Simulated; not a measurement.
A crystal relaxed with r2SCAN in a PAW code has space group Fd-3m:1 (No. 227) and a = 9.043 Å.

```tsv
atom	site	x	y	z
Xx	16c	0.8750	0.8750	0.1250
Xx	8b	0.2500	0.7500	0.2500
N	32e	0.1327	0.1327	0.3673
```

r2SCAN gives an indirect gap of 1.29 eV, from X to Γ; the least direct gap is 1.45 eV at Γ. The HSE06 gap is indirect, 1.93 eV (X to Γ), below the direct gap of 2.09 eV at Γ. Meshes: r2SCAN 6×6×6, HSE06 4×4×4. r2SCAN's ε∞ is 8.0 in all directions.

**Question.** Which element is Xx?
A. Hf
B. Sn
C. Ti
D. Zr

**Answer.** A. Xx is Hf: a 14-atom cell of Hf3N4 (Fd-3m) from a materials database. Hf is surrounded by 6 N at 2.19 Å; Hf is surrounded by 4 N at 2.08 Å; N is surrounded by 4 Hf at 2.08–2.19 Å.

No spin polarisation and no zero-point or thermal motion.

No spin-orbit coupling is included; it can move band edges with weight on the heavy atoms by tenths of an eV.

The meshes of the hybrids are coarse, so their gaps aren't converged to the digits shown.

For a response run the program warns that the ground state's bands aren't all converged, so ε∞ carries an extra error.

Run times: 7 timed runs behind this (inputs of 14 atoms) needed 4.3 s to 2.3 min of wall time each (median 12 s), on one NVIDIA H100 GPU, with 2 threads of AMD EPYC 7R13 (Zen 3). Among them: r2SCAN single point, 4.3 s; HSE06 single point, 2.2 min. Each time covers all that its run computed. The hosts were shared with other jobs. The program was a development build.
